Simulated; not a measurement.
MgTe: the effect of functional

The system is MgTe.

```
Te Mg
1.0
     4.42773    0.00000    0.00000
    -2.21386    3.83453    0.00000
     0.00000    0.00000    7.18037
Te Mg
2 2
Direct
  0.66667 0.33333 0.88500
  0.33333 0.66667 0.38500
  0.66667 0.33333 0.50000
  0.33333 0.66667 0.00000
```

The cell isn't the ideal one: volume scaled by 0.94.

Alike in all runs:

* Program: an electronic-structure code
* Task: single point
* Potentials or basis: built-in PAW
* k mesh: 7 × 7 × 4
* Occupations: fermi-dirac, width 0.05 eV
* Spin: no spin polarisation

```csv
functional,cutoff,gap on the mesh (eV),pressure (GPa),largest force (eV/Å)
PBEsol,420 eV (not typed: the program's choice for these potentials),?,?,?
r2SCAN,500 eV (not typed: the program's choice for these potentials),3.52,4.8,0.28
LDA,420 eV (not typed: the program's choice for these potentials),2.61,2.6,0.26
PBE,420 eV (not typed: the program's choice for these potentials),2.86,5.4,0.27
```

Task: What does the run with functional PBEsol give?

Result: gap on the mesh 2.72 eV; pressure 4.0 GPa; largest force 0.26 eV/Å.

Caveats: odd divisions of the mesh miss points on the zone boundary, where band edges often lie, so the gap on the mesh can be too wide; spin-orbit coupling is left out, which moves the levels of the heavy elements; the PAW data sets come from PBE, with cores solved anew for the run's functional, which leaves a small shift of forces and pressure (some runs).

A k mesh can miss the band edges.

Wall-clock times with 4 atoms in the input: PBEsol single point, 6.3 s; LDA single point, 8.5 s; PBE single point, 8.9 s; r2SCAN single point, 14 s. They ran on one thread of Intel Xeon at 2.3 GHz. Launch command: `dft run input.yaml --threads 1 --pin off --max-ram 3584MiB --backend cpu --events-out ev --progress --plain --runs-dir out`. The times give a sense of scale, and aren't a controlled comparison. The hosts were shared with other jobs. The program was a development build.
